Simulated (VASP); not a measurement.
## CsBr: single point with PBEsol

The system is CsBr.

```xyz
2
Lattice="0.0000 3.4672 3.4672 3.4672 0.0000 3.4672 3.4672 3.4672 0.0000" Properties=species:S:1:pos:R:3 pbc="T T T"
Cs    0.0000    0.0000    0.0000
Br    3.4672    3.4672    3.4672
```

The cell isn't the ideal one: Rb replaced by Cs, lengths x 1.042, strained and moved within the space group.

```yaml
Program: VASP 6.6.1
Task: single point
Functional: PBEsol
Potentials_or_basis: VASP PAW PBE potentials, release 64 (Cs_sv, Br)
Cutoff: 520 eV
k_mesh: 4 × 4 × 4
Occupations: gaussian, width 0.1 eV
Spin: no spin polarisation
Dipole_correction: no
Further_INCAR_settings: ALGO = Normal; EDIFF = 1e-06; NBANDS = 15
```

```yaml
Pressure: 1.9 GPa
Band_gap_on_the_k_mesh: 4.56 eV, indirect (least direct gap 4.59 eV)
```

Levels at points of the mesh, in eV from the valence-band top:
```tsv
k point	band 4	band 5	band 6	band 7	band 8	band 9	band 10	band 11	band 12	band 13
(0.00, 0.00, 0.00)	-5.84	-5.84	-0.03	-0.03	-0.03	4.56	6.37	6.37	6.37	7.27
(0.50, 0.00, 0.00)	-5.84	-5.84	-0.99	-0.57	-0.57	7.00	7.21	8.54	8.54	10.16
(0.50, 0.50, 0.00)	-6.06	-6.06	-0.02	0.00	0.00	4.75	7.11	8.36	9.19	9.25
```

Wall time 12 s on 1 thread of Intel(R) Xeon(R) Platinum 8375C CPU @ 2.90GHz (Ice Lake), with other jobs on the host, peak memory 0.2 GiB.

Caveat: the PAW data sets were made with another functional, which shifts forces and pressure a little; spin-orbit coupling is left out, which moves the levels of the heavy elements. A k mesh can miss the band edges.
